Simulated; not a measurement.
## Zr2N: how the energy converges with the cutoff

Zr2N, P1, a = 5.412 Å, b = 5.369 Å, c = 3.332 Å, α, β, γ = 89.6°, 90.2°, 88.6°. The program: PBE, PAW, cutoff varied, Γ-centred 6×6×8 mesh on 6 atoms, Gaussian smearing 0.10 eV; no spin polarisation. Single points at one geometry with displaced atoms, the cutoff alone changed; ΔE is the energy at zero smearing over the run at 600 eV. The runs up to 350 eV lie under the cutoff recommended for these PAW datasets.

| cutoff (eV) | ΔE (meV/atom) |
| --- | --- |
| 200 | 1842.26 |
| 250 | 480.36 |
| 300 | ? |
| 350 | 21.54 |
| 420 | 1.78 |

Problem. Assume ΔE falls exponentially with the cutoff, fit y = ln ΔE against x, the cutoff in eV, to the other rows, and predict the missing value.

Solution. y = 7.519, 6.175, 3.070, 0.577. Means x = 305.0, y = 4.3353; Σ(Δx)² = 29300, ΣΔxΔy = -924.6; the slope is their ratio. y = 13.96 − 0.03156 x, a factor of ten per 73 eV. At 300 eV this gives ΔE = 89.30 meV/atom. The run gave 108.13, a ratio of 0.83. Between neighbouring rows the decay runs from a factor of ten per 65 eV to one per 86 eV, so one exponential is only a rough guide.

Cost: 6 runs of about 4.3 core-minutes in all, on Arm Neoverse V2 (shared hosts).